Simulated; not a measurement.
CuPd: a run of the program with trial settings.

```yaml
crystal:
  lattice:
    - [1.3545766024, 0.7820651661, 4.2189548006]
    - [-1.3545766024, 0.7820651661, 4.2189548006]
    - [0.0, -1.5641303321, 4.2189548006]
  atoms:
    - { symbol: Cu, position: [0.0, 0.0, 0.0] }
    - { symbol: Pd, position: [0.5, 0.5, 0.5] }
basis:
  ecutwfc: 420
kpoints:
  mp_grid: { kspacing: 0.52 }
hamiltonian:
  xc: lda
scf:
  occupations: { method: methfessel_paxton, width: 0.081 }
output:
  forces: true
  stress: true
  eigenvalues: true
```

Command:

```bash
dft run input.yaml --threads 1 --pin off --max-ram 1331MiB --backend cpu --events-out ev --progress --plain --runs-dir out
```

Output, shortened (HF is the Harris–Foulkes energy, dr2 the density residual in eV):

```text
basis.fft_grid_basis auto: the FFT boxes are laid along the combinations [[1, 0, -1], [0, 1, -1], [0, 0, 1]] of the cell's own vectors, 2.709, 2.709 and 4.500 Å long. The dense box has 20×20×32 points. Along the cell's own vectors, as sized, it would have 32×32×32, 2.56 times as many. Of the 12 symmetry operations that the crystal satisfies within crystal.symmetry.tolerance (time reversal apart …
Pseudopotential: Cu, paw, valence charge 19, recommended cutoff 420 eV (normal)
Pseudopotential: Pd, paw, valence charge 18, recommended cutoff 420 eV (normal)
Crystal: 2 atoms, lattice volume = 26.817 Å³
Basis set: ecut = 420 eV, 537 PW (Γ), FFT grids on a1−a3, a2−a3, a3
Bands: 23, of which v1, the nominal top of the filled ones, is band 19 counted from 1 (18 counted from 0)
Symmetry: 12 space group operations
Space group: R-3m (ITA 166), of the structure as read, at distance tolerance 3.0e-5 Å
k-points: 32 of 216
PAW frozen core: Cu, regenerated for the run's functional, and the local potential with it (the file was generated under x = pbe(κ = 0.804, μ = 0.2195), c = pbe(β = 0.0667))
PAW frozen core: Pd, regenerated for the run's functional, and the local potential with it (the file was generated under x = pbe(κ = 0.804, μ = 0.2195), c = pbe(β = 0.0667))
Initial density: superposition of atomic densities, corrected by the library's trained network
SCF iter   1: HF=-13400.486034 eV  Δρ=1.83e-2  dr2=9.09e-2
SCF iter   2: HF=-13400.465202 eV  S|Δr|=    0.00e0  Δρ=5.88e-3  dr2=1.03e-2
SCF iter   3: HF=-13400.464036 eV  S|Δr|=    0.00e0  Δρ=1.74e-3  dr2=4.55e-4
SCF iter   4: HF=-13400.463908 eV  S|Δr|=    0.00e0  Δρ=4.66e-4  dr2=3.03e-5
SCF iter   5: HF=-13400.463899 eV  S|Δr|=    0.00e0  Δρ=1.25e-4  dr2=2.26e-6
SCF iter   6: HF=-13400.463899 eV  S|Δr|=    0.00e0  Δρ=4.38e-5  dr2=5.39e-7
SCF iter   7: F=-13400.463899 eV  HF=-13400.463899 eV  S|Δr|=    0.00e0  Δρ=5.07e-6  dr2=3.68e-9
the search or the solves at the SCF's close seem to have found levels that the self-consistency loop had missed (the run counts 1). By its estimate they hold under 1e-12 electrons; where the run keeps them, the occupations were computed again with them
SCF 1 converged in 7 iterations: F = -13400.463899 eV  dr2 = 3.68e-9
SCF converged after 7 iterations
Stability not checked: this state was not tested for a lower state beside it, because cold or Methfessel-Paxton smearing, or corrected tetrahedra, fill the levels in a way that the test cannot read (fill_not_monotonic; see scf.lower_state_search)
Free energy (F): -13400.463899 eV
E sigma→0 (E₀):  -13400.463821 eV
Entropy (-TS):   -0.000311 eV (-0.156 meV/atom)
Fermi energy:    17.769974 eV
--- Forces (eV/Å), atoms counted from 1 ---
  atom   1  Cu     0.00000000     0.00000000     0.00000000
  atom   2  Pd    -0.00000000     0.00000000    -0.00000000
--- Stress (GPa, compression-positive) ---
      -11.094058      -0.000000       0.000000
       -0.000000     -11.094058       0.000000
        0.000000       0.000000      -9.363547
  P = ⅓ Tr σ = -10.5172 GPa (-105.172 kbar)
```

Settings here are deliberately varied, not converged.

Wall-clock times with 2 atoms in the input: PBE single point, 4.8 s; LDA single point, 5.2 s. They ran on one thread (processor not recorded). This isn't a like-for-like benchmark. The program was a development build.
